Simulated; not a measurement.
## VPO₅, one structure, two calculations

Cell: a Materials Project structure (computed, not necessarily an observed phase), atoms as given.

```cif
data_VPO5
_symmetry_space_group_name_H-M 'Pnma'
_symmetry_Int_Tables_number 62
_cell_length_a 7.5781
_cell_length_b 6.1632
_cell_length_c 7.0720
_cell_angle_alpha 90.000
_cell_angle_beta 90.000
_cell_angle_gamma 90.000
loop_
_atom_site_label
_atom_site_type_symbol
_atom_site_symmetry_multiplicity
_atom_site_Wyckoff_symbol
_atom_site_fract_x
_atom_site_fract_y
_atom_site_fract_z
V V 4 c 0.6709 0.2500 0.7342
P P 4 c 0.6198 0.7500 0.6199
O9 O 4 c 0.5492 0.2500 0.4970
O10 O 8 d 0.6255 0.5510 0.7473
O12 O 4 c 0.6307 0.7500 0.1582
O13 O 4 c 0.7159 0.2500 0.9904
```

One atom of each set is listed.

First run. Computed with an electronic-structure code: DFT, PBE, plane waves and PAW, scalar-relativistic, 420 eV cutoff, Γ-centred 3×4×3 k-points, Fermi–Dirac smearing 0.02 eV.

| site | V_zz (10²¹ V/m²) | η |
| --- | --- | --- |
| V | -1.55 | 0.93 |
| P | 1.37 | 0.72 |
| O9 | 9.70 | 0.09 |
| O10 | 9.73 | 0.29 |
| O12 | -1.44 | 0.44 |
| O13 | 8.99 | 0.08 |

Second run. The same atoms and settings, except that the cutoff is 350 eV.

Q: What does the second run give?

A: 

```tsv
site	V_zz	η	change of V_zz
V	-1.55	0.89	0.00
P	1.38	0.71	+0.01
O9	9.55	0.09	-0.15
O10	9.58	0.29	-0.15
O12	-1.42	0.43	+0.02
O13	8.84	0.08	-0.15
```

The largest change of V_zz is on O10, from 9.73 to 9.58. In per cent, |V_zz| changes by 0 on V, +1 on P, -2 to -1 on O (all sites that start above 0.5).

The largest force is 0.7 eV/Å, so the atoms aren't at the calculated equilibrium and relaxing them would move these values.
For the first run: At this cell the PBE pressure is 6 GPa, so with PBE the cell would grow if it were relaxed. The entry's cell may itself be off.
For the second run: At this cell the PBE pressure is 5 GPa, so with PBE the cell would grow if it were relaxed. The entry's cell may itself be off.

Cost: of two timed runs behind this (inputs of 28 atoms), the shorter took 48 s of wall time and the longer 57 s, on one thread of Arm Neoverse V2. Launch command: `dft run input.yaml --threads 1 --pin off --max-ram 2560MiB --backend cpu --events-out ev --progress --plain --runs-dir out`. The hosts were shared with other jobs. The program was a development build.
